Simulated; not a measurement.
AlCu3: how the smearing width on a coarse mesh moves the results

All numbers below come from an electronic-structure code, DFT PBE, scalar-relativistic, plane waves, PAW.

```
Al Cu
1.0
     4.17251    0.00000    0.00000
     0.00000    5.10702    0.00000
     0.00000    0.00000    4.51172
Al Cu
2 6
Direct
  0.00000 0.00000 0.66111
  0.50000 0.50000 0.33889
  0.00000 0.50000 0.66267
  0.50000 0.00000 0.33733
  0.00000 0.25094 0.16006
  0.00000 0.74906 0.16006
  0.50000 0.24906 0.83994
  0.50000 0.75094 0.83994
```

```json
{
 "plane-wave cutoff": "420 eV",
 "Γ-centred k-mesh": "4×4×4",
 "spin treatment": "unpolarised"
}
```

The atoms stay fixed while the smearing width on a coarse mesh is varied. ΔE is the energy extrapolated to zero smearing, less that of the reference run (8×8×8 Γ-centred mesh, Gaussian smearing 0.1 eV). The cell isn't necessarily relaxed at this level. Pressure is positive in compression.

```csv
"rule, width (eV)",ΔE (meV/atom),"ΔF, free energy (meV/atom)",P (GPa),largest change of a force component (eV/Å)
Gaussian 0.01,-6.18,-5.37,5.95,0.048
Gaussian 0.05,-6.23,-5.52,5.92,0.055
Gaussian 0.1,-6.32,-5.77,5.91,0.057
Gaussian 0.2,-5.82,-6.84,5.91,0.053
Gaussian 0.4,-4.39,-14.0,5.92,0.030
```

Cost: 5 runs of about 1.6 core-minutes in all, on Intel Xeon Processor @ 2.50GHz (Skylake/Cascade Lake) (shared hosts).